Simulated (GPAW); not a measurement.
Runs of GPAW 26.7.0 on TaS2. The structure is trigonal, space group P-3m1 (No. 164). Conventional cell: a = 3.350 Å, b = 3.350 Å, c = 5.860 Å, α = 90.00°, β = 90.00°, γ = 120.00°. Around Ta (site symmetry -3m) lie 6 S at 2.43 Å. S (site symmetry 3m) is surrounded by 3 Ta at 2.43 Å. 

```csv
task,level,potentials or basis,cell,smearing,optimizer,fmax,max steps,convergence,band path,gap on the mesh (eV),pressure (GPa),relaxed volume (Å³/atom),largest force (eV/Å)
relaxation of cell and atoms,RPBE,"the program's PAW data sets (release 1.2.1) made for this functional, pw",relaxed,fermi-dirac 0.05 eV,BFGS,0.02 eV/Å,40,density=1e-05 forces=0.0001,-,none,0.0,(a),-
relaxation of cell and atoms,PBEsol+D3(BJ),"PAW data sets generated in the run's folder for this functional, pw",relaxed,fermi-dirac 0.05 eV,FIRE,0.05 eV/Å,60,density=1e-05 forces=0.0001,-,none,-0.2,17.40,0.02
single point,LDA,"the program's PAW data sets (release 1.2.1) made for this functional, pw","atoms moved at random, drawn with an rms of 0.15 Å",gaussian 0.01 eV,-,-,-,-,-,none,(b),-,5.20
band structure,revPBE,"the program's PAW data sets (release 1.2.1) made for this functional, pw",as given,fermi-dirac 0.05 eV,-,-,-,-,"GMKGALHA,LM,KH",-,11.7,-,1.37
```

Alike in all rows: no spin polarisation; k mesh 9 × 9 × 5; cutoff (eV) 600.

Fill in the values left out.

(a) 25.52; (b) 6.2.

Caveats: the real-space grid changes only in steps as the cell moves (some runs); forces of over 1 eV/Å show positions far from the minimum, so gaps and moduli don't describe the material at rest (some runs); the volume moved by over 15 % at a fixed basis, so the end points are rough (some runs); this functional lacks dispersion, which binds the layers, so the pressure and a relaxed spacing across them are unreliable, and here the layers came unbound (some runs); the volume moved by +34 % from the deposited cell, more than functionals usually miss (some runs); spin-orbit coupling is left out, which moves the levels of the heavy elements (some runs); this functional lacks dispersion, which binds the layers, so the pressure and a relaxed spacing across them are unreliable (some runs).

A k mesh can miss the band edges, and the runs leave out spin-orbit coupling on Ta.

A gap of «none» marks a metal or a gap under the smearing width.

Runs at the PBE level aren't shown here.

Wall-clock times with 3 atoms in the input: revPBE band structure, 99 s; LDA single point, 1.7 min; RPBE cell relaxation, 11 min; PBEsol+D3(BJ) cell relaxation, 14 min. They ran on one thread of Arm Neoverse V1 or Intel Xeon Platinum 8488C (Sapphire Rapids). Each time covers all that its run computed. The hosts were shared with other jobs.
